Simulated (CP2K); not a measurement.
**PbO (Litharge): equation of state with PBE**

The system is PbO (Litharge).

```
Pb O
1.0
     3.99000    0.00000    0.00000
     0.00000    3.99000    0.00000
     0.00000    0.00000    5.01000
Pb O
2 2
Direct
  0.50000 0.00000 0.76000
  0.00000 0.50000 0.24000
  0.50000 0.50000 0.00000
  0.00000 0.00000 0.00000
```

* Program: CP2K 2026.2
* Task: equation of state
* Functional: PBE
* Potentials or basis: POTENTIAL_UZH Pb GTH-PBE-q4, O GTH-PBE-q6; TZVP-MOLOPT-PBE-GTH basis
* Density cutoff: 8163 eV
* k mesh: 7 × 7 × 6
* Occupations: fermi-dirac, width 0.05 eV
* Spin: no spin polarisation

```yaml
Equilibrium_volume: "21.17 Å³/atom (rough: see the caveat)"
Bulk_modulus_at_fixed_shape_and_positions: 73 GPa (rough)
```

Energy against volume, from the lowest point:
| volume (Å³/atom) | energy (meV/atom) |
| --- | --- |
| 18.744 | 78.59 |
| 19.142 | 52.83 |
| 19.541 | 32.84 |
| 19.940 | 18.05 |
| 20.339 | 7.95 |
| 20.738 | 2.07 |
| 21.136 | 0.00 |

All runs of the series together: 120 s on 1 thread of Arm Neoverse V2, with other jobs on the host.

Caveat: the minimum lies near or beyond the end of the volumes run; the cell was scaled at fixed shape and fractional positions, which overstates the stiffness of a crystal with free parameters, most of all of layers and chains; the basis of atomic orbitals isn't converged, which shifts pressures, moduli and gaps. The run has no spin-orbit coupling, so splittings on Pb are missing.
